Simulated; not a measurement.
Input of a run:

input.yaml

```yaml
crystal:
  lattice:
    - [3.593, 0.0, 0.0]
    - [0.0, 3.593, 0.0]
    - [0.0, 0.0, 3.593]
  atoms:
    - { symbol: Ni, position: [0.5, 0.5, 0.0], spin: 2.5 }
    - { symbol: Ni, position: [0.5, 0.0, 0.5], spin: 2.5 }
    - { symbol: Ni, position: [0.0, 0.5, 0.5], spin: 2.5 }
    - { symbol: Mn, position: [0.0, 0.0, 0.0], spin: 5.5 }
hamiltonian:
  xc: pbe
  pseudopotentials: { kind: paw }
magnetization:
  spin_polarized: true
kpoints:
  mp_grid: { grid: [7, 7, 7] }
scf:
  occupations: { method: fermi_dirac, width: 0.05 }
output:
  forces: true
  stress: true
  eigenvalues: true
```

Potentials or basis: built-in PAW.

Command:

```sh
$ dft run input.yaml --threads 2 --pin off --max-ram 5632MiB --backend cpu --events-out ev --progress --plain --runs-dir out
```

(1) What does it give for the band gap on the k mesh?

(2) What does it give for the absolute moment?

Results:

(1) none (metal or under the smearing width).

(2) 5.36 μB per cell.

Run time: the PBE single point behind this (4 atoms in its input) took 7.7 s (wall time) on 2 threads of Arm Neoverse V1, with a peak memory of 0.44 GiB. The host was shared, so the time is rough. The program was a development build.
